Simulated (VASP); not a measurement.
# Density of states: k-point mesh in 9 materials

VASP 6.6.1, density of states with PBE. Wanted: density of states by 0.5 eV bins within 8 %; centre of the states within 12 eV below the valence top within 0.03 eV; states at the Fermi level within 8 %.

Each entry is the loosest tested value from which on all tighter ones lie within half of the tolerance of the tightest run of that material's series.

| Material | Density of states by 0.5 eV bins: mesh (spacing, 1/Å) | Centre of the states within 12 eV below the valence top: mesh (spacing, 1/Å) | States at the Fermi level: mesh (spacing, 1/Å) |
|---|---|---|---|
| Na (Im-3m) | 18 × 18 × 18 (0.12) | 10 × 10 × 10 (0.21) | 12 × 12 × 12 (0.17) |
| Ta (Fm-3m) | 18 × 18 × 18 (0.14) | 15 × 15 × 15 (0.17) | 15 × 15 × 15 (0.17) |
| Ru (P6_3/mmc) | 23 × 23 × 13 (0.12) | 8 × 8 × 5 (0.34) | 13 × 13 × 7 (0.21) |
| Cu (Fm-3m) | 17 × 17 × 17 (0.18) | 21 × 21 × 21 (0.14) | 21 × 21 × 21 (0.14) |
| Ca (Im-3m) | 14 × 14 × 14 (0.14) | 6 × 6 × 6 (0.33) | > 20 × 20 × 20 (< 0.10) |
| NiAl (Pm-3m) | 15 × 15 × 15 (0.15) | 13 × 13 × 13 (0.17) | 15 × 15 × 15 (0.15) |
| Ag (Im-3m) | 23 × 23 × 23 (0.12) | 18 × 18 × 18 (0.15) | 23 × 23 × 23 (0.12) |
| In (I4/mmm) | 19 × 19 × 19 (0.14) | 16 × 16 × 16 (0.17) | 16 × 16 × 16 (0.17) |
| Mg (P6_3/mmc) | 19 × 19 × 11 (0.12) | 11 × 11 × 6 (0.21) | > 19 × 19 × 11 (< 0.12) |

A ≤ means that even the loosest run tried was enough; a > means that the value before the tightest run was still off, so the need isn't settled.

The spacing is the largest over the three reciprocal axes, with the factor 2π.

In 8 of the 9 materials the density of states by 0.5 eV bins asks for a tighter value than the centre of the states within 12 eV below the valence top, in 1 it is the other way round.

Cost: 9 timed runs behind this (PBE relaxation) took 5.2 to 38 min of wall time each (median 8.9 min), on 1 to 2 MPI ranks of various AMD EPYC and Intel Xeon processors. Launch command of the longest: `mpirun -np 1 vasp_std > vasp.out`. The hosts were shared with other jobs, which can slow a run.
